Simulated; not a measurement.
# ScF3 (C2) in the unnamed code: convergence with k mesh

Aim: find how far k mesh must go before the results for ScF3 settle, at r2SCAN. This setting moves, with any that are tied to it; all else stays.

Everything below comes from runs of the unnamed code. Logs are shortened: lines on timing, memory, paths and dates and some standing lists are left out, and cuts for length are marked.

### Step 1. The structure

Symmetry: C2, No. 5, monoclinic system. The conventional cell has a = 4.618 Å, b = 6.210 Å, c = 4.073 Å, α = 90.00°, β = 114.80°, γ = 90.00°. Sc (site symmetry 2) is surrounded by 6 F at 1.97 to 2.09 Å. Around F (site symmetry 2) lie 2 Sc at 2.09 Å. F (site symmetry 1) is surrounded by 2 Sc at 1.97 to 2.06 Å.

The cell comes from a database or a generator and needn't be the stable form of this composition.

### Step 2. With k mesh 3 × 3 × 2

File input.yaml:

```yaml
crystal:
  lattice:
    - [2.30916, -3.105127, 0.0]
    - [2.30916, 3.105127, 0.0]
    - [-1.708676, 0.0, 3.697369]
  atoms:
    - { symbol: Sc, position: [0.011141, 0.988859, 0.0] }
    - { symbol: F, position: [0.933041, 0.066959, 0.5] }
    - { symbol: F, position: [0.096778, 0.540962, 0.148234] }
    - { symbol: F, position: [0.459038, 0.903222, 0.851766] }
hamiltonian:
  xc: r2scan
  pseudopotentials: { kind: paw, source: jth }
kpoints:
  mp_grid: { grid: [3, 3, 2] }
scf:
  occupations: { method: methfessel_paxton, width: 0.05 }
output:
  forces: true
  stress: true
  eigenvalues: true
```

Potentials or basis: JTH PAW.

On the command line:

```
> dft run input.yaml --threads 2 --pin off --max-ram 5632MiB --backend cpu --events-out ev --progress --plain --runs-dir out
```

Standard output:

```text
Warning: the checks of this Sc dataset prove no rule for summing its radial tables, as where they were carried onto another mesh than they were made on, and Gregory's rule is taken, under which a leading mesh point left out moves its sums only by what lay on the interval it spanned. That does not make them correct, and they differ from Quantum ESPRESSO's on this file; a re-export a fraction of a mesh step off can move them. hamiltonian.pseudopotentials.radial_quadrature: simpson_from_first_knot sums it by `pw.x`'s rule; on a PAW file no value gives `pw.x`'s numbers. What more to know: hamiltonian.pseudopotentials.radial_quadrature, in the input reference
Warning: the checks of this F dataset prove no rule for summing its radial tables, as where they were carried onto another mesh than they were made on, and Gregory's rule is taken, under which a leading mesh point left out moves its sums only by what lay on the interval it spanned. That does not make them correct, and they differ from Quantum ESPRESSO's on this file; a re-export a fraction of a mesh step off can move them. hamiltonian.pseudopotentials.radial_quadrature: simpson_from_first_knot sums it by `pw.x`'s rule; on a PAW file no value gives `pw.x`'s numbers. What more to know: hamiltonian.pseudopotentials.radial_quadrature, in the input reference
Warning: RAYON_NUM_THREADS=2 ignored (pool sized by the plan → 2); use --threads N
Engine: dft, x86_64-unknown-linux-gnu
Pseudopotentials: kind: paw
Pseudopotential: Sc, paw, valence charge 11, recommended cutoff 1350 eV (normal), Sc.paw
Pseudopotential: F, paw, valence charge 7, recommended cutoff 1500 eV (normal), F.paw
Functional definition: r2SCAN
  parameter k0 = 0.174
  parameter k1 = 0.065
  parameter a1 = 4.9479
  exchange = r2scan_x(k0 = k0, k1 = k1, a1 = a1)
  correlation = r2scan_c
Crystal: 4 atoms, lattice volume = 53.022 Å³
Basis set: ecut = 1500 eV, 7027 PW (Γ), exchange–correlation on 200×200×216 points (64 copies of the dense FFT grid, shifted against one another)
Bands: 20, of which v1, the nominal top of the filled ones, is band 16 counted from 1 (15 counted from 0)
Symmetry: 2 space group operations
Space group: C2 (ITA 5), of the structure as read, at distance tolerance 3.8e-5 Å
k-points: 8 of 18 (time reversal used)
Non-local potential: Sc, projectors of the file, l = 0: 2, l = 1: 2, l = 2: 2
Non-local potential: F, projectors of the file, l = 0: 2, l = 1: 2
PAW form: soft (Blöchl's): semilocal exchange-correlation on the pseudo side does not see the compensation charge
PAW frozen core: Sc, regenerated for the run's functional (the file was generated under x = pbe(κ = 0.804, μ = 0.2195149727645171), c = pbe(β = 0.06672455060314922))
PAW frozen core: F, regenerated for the run's functional (the file was generated under x = pbe(κ = 0.804, μ = 0.2195149727645171), c = pbe(β = 0.06672455060314922))
PAW one-centre angular grid: Sc, 590 points (default); XC on 160 Gauss nodes
PAW one-centre angular grid: F, 302 points (default); XC on 160 Gauss nodes
Initial density: superposition of atomic densities (chi_scale 0.1, normalization cell, long waves kept (reshape's long-wave potential 0.00 eV rms))
Initial wavefunctions: pseudopotential atomic-orbital guess
Functional: x = r2scan, c = r2scan; τ floored in thin density (d = 2e-4 eV/Å³)
SCF iter   1: F=—  HF=-4577.844244 eV  |F-HF|=—  |Δ(HF+E_count)|=         —  Δρ=8.21e-2  dr2=4.09e0  dr2_τ=4.74e-2  ethr=3.10e-3  ⟨swp⟩=7.0  Hψ=938  notcnv=0
preconditioner: auto → none  [insulator: Δε(μ)=3.240 eV  Ē_g=11.248 eV  σ=0.050 eV  W_gap=1.00  n_scr=12 (ndim 8)  ℏωp=25.0 eV  f_vac=0.037  D(μ)=0.00/eV (n_scr^D=0)  ε∞_Penn≈5.9]
SCF iter   2: F=—  HF=-4577.265278 eV  |F-HF|=—  |Δ(HF+E_count)|=   5.79e-1  S|Δr|=    0.00e0  Δρ=5.46e-2  dr2=1.42e0  dr2_τ=2.59e-1  ethr=3.10e-3  ⟨swp⟩=4.8  Hψ=458  notcnv=0
SCF iter   3: F=—  HF=-4576.957768 eV  |F-HF|=—  |Δ(HF+E_count)|=   3.08e-1  S|Δr|=    0.00e0  Δρ=1.58e-2  dr2=7.34e-2  dr2_τ=2.10e-2  ethr=3.10e-3  ⟨swp⟩=2.8  Hψ=299  notcnv=0
SCF iter   4: F=—  HF=-4577.024837 eV  |F-HF|=—  |Δ(HF+E_count)|=   6.71e-2  S|Δr|=    0.00e0  Δρ=4.87e-3  dr2=7.93e-3  dr2_τ=3.20e-3  ethr=2.29e-4  ⟨swp⟩=2.2  Hψ=210  notcnv=0
SCF iter   5: F=—  HF=-4577.034023 eV  |F-HF|=—  |Δ(HF+E_count)|=   9.19e-3  S|Δr|=    0.00e0  Δρ=4.82e-4  dr2=5.65e-5  dr2_τ=1.55e-5  ethr=2.48e-5  ⟨swp⟩=2.2  Hψ=278  notcnv=0
SCF iter   6: F=—  HF=-4577.034064 eV  |F-HF|=—  |Δ(HF+E_count)|=   4.15e-5  S|Δr|=    0.00e0  Δρ=3.31e-4  dr2=3.86e-5  dr2_τ=9.69e-6  ethr=1.77e-7  ⟨swp⟩=2.0  Hψ=288  notcnv=0
SCF iter   7: F=—  HF=-4577.034054 eV  |F-HF|=—  |Δ(HF+E_count)|=   1.05e-5  S|Δr|=    0.00e0  Δρ=8.48e-5  dr2=2.49e-6  dr2_τ=4.01e-7  ethr=1.21e-7  ⟨swp⟩=2.0  Hψ=240  notcnv=0
SCF iter   8: F=-4577.034053 eV  HF=-4577.034053 eV  |F-HF|=2.23e-8  |Δ(HF+E_count)|=   5.87e-7  S|Δr|=    0.00e0  Δρ=1.25e-5  dr2=1.65e-8  dr2_τ=1.12e-8  ethr=3.13e-10  ⟨swp⟩=5.1  Hψ=857  notcnv=0
SCF 1 converged in 8 iterations: F = -4577.034053 eV  dr2 = 1.65e-8
SCF converged after 8 iterations
Stability not checked: this state was not tested for a lower state beside it, because cold or Methfessel-Paxton smearing, or corrected tetrahedra, fill the levels in a way that the test cannot read (fill_not_monotonic; see scf.lower_state_search)
Free energy (F): -4577.034053 eV
Harris-Foulkes:  -4577.034053 eV  (|F-HF|=2.23e-8)
Internal energy: -4577.034053 eV  (E = F + TS)
E sigma→0 (E₀):  -4577.034053 eV
Fermi energy:    4.971624 eV
Step filling:    the computed levels leave a gap of 5.9917 eV = 119.8 smearing widths at the electron count; against every level under it full and every level over it empty, smearing changes F+E_penalty+E_count by +0.00e0 meV and its σ→0 estimate by +0.00e0 meV
--- Per-component energies (eV) ---
  E_band       = -350.488600
  E_kinetic    = 969.696820
  E_local      = -3127.755084  (includes V_loc(G=0)·N_el)
  E_nonlocal   = 522.085150
  E_hartree    = 1047.443972
  E_xc         = -365.345529
  E_vxc        = -534.477963  (∫ρ·V_xc dr)
  E_paw        = -1558.098055  (= ΣΔE_a)
  E_vpaw       = -313.873137  (= ΣTr[D̂ρ^β])
  E_aug_tail   = -0.000119  (compensation charges beyond the density's cutoff)
  E_vtau       = 38.945342  (kinetic-family band-sum trace: ∫τ·v_τ [+ j·A + Jᵃ·Aᵃ] dr)
  E_ewald      = -2064.729296
  E_core_change = -0.331914  (= ΣΔE_core)
  E_smearing   = -0.000000  (= −TS)
  E_closure    = -0.000000  (closes the sum)
  Σ components = -4577.034053   (vs F -4577.034053, Δ=0.00e0)
--- Forces (eV/Å), atoms counted from 1 ---
  atom   1  Sc     0.00000000    -0.04230797    -0.00000000
  atom   2  F      0.00000000     0.06674676     0.00000000
  atom   3  F     -0.04550766    -0.01223806    -0.03691677
  atom   4  F      0.04550766    -0.01223806     0.03691677
  max |Σ_I F_I| component: 3.73e-5 eV/Å
--- Stress (GPa, compression-positive) ---
        6.085456       0.000000       4.851118
        0.000000      -1.922664       0.000000
        4.851123       0.000000       0.580974
  P = ⅓ Tr σ = 1.5813 GPa (15.813 kbar)
--- Band table (eV; the first three rows and the last of 8) ---
  k-point 0: bands = ["-46.5725", "-24.3793", "-24.1899", "-24.1313", "-20.0137", "-19.2808", "-18.8257", "-0.6948", "-0.5256", "-0.3948", "-0.3668", "-0.0792", "0.8160", "1.3498", "1.5892", "1.8221", "7.9673", "8.3406", "9.8036", "10.0711"]
  k-point 1: bands = ["-46.5692", "-24.4834", "-24.2991", "-24.1764", "-19.7611", "-19.4095", "-18.4827", "-0.7258", "-0.7073", "-0.6352", "-0.3676", "0.1705", "0.4455", "1.3134", "1.3754", "1.4163", "8.2634", "9.1808", "9.5101", "10.0612"]
  k-point 2: bands = ["-46.5675", "-24.6070", "-24.2992", "-24.1294", "-19.7232", "-19.0135", "-18.8231", "-1.2234", "-0.8012", "-0.5719", "-0.1783", "0.3348", "0.6877", "1.1024", "1.5169", "1.6723", "8.3911", "8.6186", "9.3448", "10.0713"]
  k-point 7: bands = ["-46.5598", "-24.6315", "-24.5723", "-24.3915", "-19.0566", "-19.0072", "-18.4706", "-1.5471", "-1.3992", "-1.0887", "-0.3207", "-0.3193", "0.6144", "1.0924", "1.7288", "1.9236", "8.7811", "8.9125", "9.1918", "10.7942"]
```

Wall time 4.2 s (2 threads of Intel Xeon 6975P-C (Granite Rapids), shared host); peak memory 0.94 GiB.

Results:

```yaml
Free_energy: -4577.0341 eV
Pressure: 1.6 GPa
Largest_force: 0.067 eV/Å
Band_gap_on_the_k_mesh: 5.99 eV, indirect (least direct gap 6.15 eV)
```

### Step 3. With k mesh 3 × 3 × 3

input.yaml, as its differences from that of step 2:

```diff
@@ -14,3 +14,3 @@
 kpoints:
-  mp_grid: { grid: [3, 3, 2] }
+  mp_grid: { grid: [3, 3, 3] }
 scf:
```

Potentials or basis: JTH PAW.

On the command line:

```
> dft run input.yaml --threads 2 --pin off --max-ram 5632MiB --backend cpu --events-out ev --progress --plain --runs-dir out
```

Run time: 4.6 s. Hardware: 2 threads of Intel Xeon 6975P-C (Granite Rapids), shared host; peak memory 0.93 GiB.

What came out:

- Free energy: -4577.0412 eV
- Pressure: 1.6 GPa
- Largest force: 0.071 eV/Å
- Band gap on the k mesh: 6.02 eV, indirect (least direct gap 6.15 eV)

### Step 4. With k mesh 4 × 4 × 4

input.yaml, as its differences from that of step 3:

```diff
@@ -14,3 +14,3 @@
 kpoints:
-  mp_grid: { grid: [3, 3, 3] }
+  mp_grid: { grid: [4, 4, 4] }
 scf:
```

On the command line:

```
> dft run input.yaml --threads 2 --pin off --max-ram 5632MiB --backend cpu --events-out ev --progress --plain --runs-dir out
```

Run time: 6.8 s. Hardware: 2 threads of Intel Xeon 6975P-C (Granite Rapids), shared host; peak memory 0.97 GiB.

Results:

| Quantity | Value |
| --- | --- |
| Free energy | -4577.0404 eV |
| Pressure | 1.6 GPa |
| Largest force | 0.069 eV/Å |
| Band gap on the k mesh | 5.91 eV, indirect (least direct gap 6.15 eV) |

### Step 5. With k mesh 5 × 5 × 4

input.yaml, as its differences from that of step 4:

```diff
@@ -14,3 +14,3 @@
 kpoints:
-  mp_grid: { grid: [4, 4, 4] }
+  mp_grid: { grid: [5, 5, 4] }
 scf:
```

On the command line:

```
> dft run input.yaml --threads 2 --pin off --max-ram 5632MiB --backend cpu --events-out ev --progress --plain --runs-dir out
```

Wall time 9.3 s (2 threads of Intel Xeon 6975P-C (Granite Rapids), shared host); peak memory 1 GiB.

What came out:

- Free energy: -4577.0404 eV
- Pressure: 1.6 GPa
- Largest force: 0.069 eV/Å
- Band gap on the k mesh: 5.94 eV, indirect (least direct gap 6.15 eV)

### Step 6. With k mesh 6 × 6 × 5

input.yaml, as its differences from that of step 5:

```diff
@@ -14,3 +14,3 @@
 kpoints:
-  mp_grid: { grid: [5, 5, 4] }
+  mp_grid: { grid: [6, 6, 5] }
 scf:
```

Potentials or basis: JTH PAW.

On the command line:

```
> dft run input.yaml --threads 2 --pin off --max-ram 5632MiB --backend cpu --events-out ev --progress --plain --runs-dir out
```

It took 13 s on 2 threads of Intel Xeon 6975P-C (Granite Rapids), shared host; peak memory 1 GiB.

It converged, with:

| Property | Result |
| --- | --- |
| Free energy | -4577.0404 eV |
| Pressure | 1.6 GPa |
| Largest force | 0.069 eV/Å |
| Band gap on the k mesh | 5.95 eV, indirect (least direct gap 6.15 eV) |

### Step 7. With k mesh 7 × 7 × 7

input.yaml, as its differences from that of step 6:

```diff
@@ -14,3 +14,3 @@
 kpoints:
-  mp_grid: { grid: [6, 6, 5] }
+  mp_grid: { grid: [7, 7, 7] }
 scf:
```

On the command line:

```
> dft run input.yaml --threads 2 --pin off --max-ram 5632MiB --backend cpu --events-out ev --progress --plain --runs-dir out
```

It took 22 s on 2 threads of Intel Xeon 6975P-C (Granite Rapids), shared host; peak memory 1.2 GiB.

Results (log left out):

```
Free energy            : -4577.0404 eV
Pressure               : 1.6 GPa
Largest force          : 0.069 eV/Å
Band gap on the k mesh : 5.93 eV, indirect (least direct gap 6.15 eV)
```

### Step 8. With k mesh 9 × 9 × 8

input.yaml, as its differences from that of step 7:

```diff
@@ -14,3 +14,3 @@
 kpoints:
-  mp_grid: { grid: [7, 7, 7] }
+  mp_grid: { grid: [9, 9, 8] }
 scf:
```

On the command line:

```
> dft run input.yaml --threads 2 --pin off --max-ram 5632MiB --backend cpu --events-out ev --progress --plain --runs-dir out
```

Run time: 39 s. Hardware: 2 threads of Intel Xeon 6975P-C (Granite Rapids), shared host; peak memory 1.6 GiB.

Results (log left out):

```
Free energy            : -4577.0404 eV
Pressure               : 1.6 GPa
Largest force          : 0.069 eV/Å
Band gap on the k mesh : 5.92 eV, indirect (least direct gap 6.15 eV)
```

### Step 9. With k mesh 11 × 11 × 10

input.yaml, as its differences from that of step 8:

```diff
@@ -14,3 +14,3 @@
 kpoints:
-  mp_grid: { grid: [9, 9, 8] }
+  mp_grid: { grid: [11, 11, 10] }
 scf:
```

Potentials or basis: JTH PAW.

On the command line:

```
> dft run input.yaml --threads 2 --pin off --max-ram 5632MiB --backend cpu --events-out ev --progress --plain --runs-dir out
```

Run time: 68 s. Hardware: 2 threads of Intel Xeon 6975P-C (Granite Rapids), shared host; peak memory 2.3 GiB.

Results (log left out):

```yaml
Free_energy: -4577.0404 eV
Pressure: 1.6 GPa
Largest_force: 0.069 eV/Å
Band_gap_on_the_k_mesh: 5.92 eV, indirect (least direct gap 6.15 eV)
```

### Step 10. With k mesh 13 × 13 × 12

input.yaml, as its differences from that of step 9:

```diff
@@ -14,3 +14,3 @@
 kpoints:
-  mp_grid: { grid: [11, 11, 10] }
+  mp_grid: { grid: [13, 13, 12] }
 scf:
```

On the command line:

```
> dft run input.yaml --threads 2 --pin off --max-ram 5632MiB --backend cpu --events-out ev --progress --plain --runs-dir out
```

Wall time 1.8 min (2 threads of Intel Xeon 6975P-C (Granite Rapids), shared host); peak memory 3.3 GiB.

Results (log left out):

| Property | Result |
| --- | --- |
| Free energy | -4577.0404 eV |
| Pressure | 1.6 GPa |
| Largest force | 0.069 eV/Å |
| Band gap on the k mesh | 5.92 eV, indirect (least direct gap 6.15 eV) |

### Step 11. Result

| k mesh | energy less the tightest run, at zero smearing (meV/atom) | largest force (eV/Å) | gap on the mesh (eV) | SCF cycles | CPU time (s) | peak memory (GiB) |
| --- | --- | --- | --- | --- | --- | --- |
| 3 × 3 × 2 | 1.59 | 0.067 | 5.992 | 8 | 8.1 | 0.94 |
| 3 × 3 × 3 | -0.19 | 0.071 | 6.016 | 8 | 8.8 | 0.93 |
| 4 × 4 × 4 | 0.00 | 0.069 | 5.913 | 8 | 13 | 0.97 |
| 5 × 5 × 4 | 0.00 | 0.069 | 5.941 | 8 | 18 | 1 |
| 6 × 6 × 5 | 0.00 | 0.069 | 5.952 | 8 | 26 | 1 |
| 7 × 7 × 7 | 0.00 | 0.069 | 5.933 | 8 | 44 | 1.2 |
| 9 × 9 × 8 | 0.00 | 0.069 | 5.921 | 8 | 75 | 1.6 |
| 11 × 11 × 10 | 0.00 | 0.069 | 5.918 | 8 | 130 | 2.3 |
| 13 × 13 × 12 | 0.00 | 0.069 | 5.917 | 8 | 210 | 3.3 |

Against the tightest run, the energy stays within 1 meV/atom from 3 × 3 × 3 on; the largest force stays within 0.005 eV/Å from 3 × 3 × 2 on; the gap on the mesh stays within 0.01 eV from 9 × 9 × 8 on. Meshes of other sizes hit other points, so gaps and Fermi surfaces needn't settle smoothly. The tightest run that finished is the yardstick and may itself not be fully converged.

Caveats: odd divisions of the mesh miss points on the zone boundary, where band edges often lie, so the gap on the mesh can be too wide.
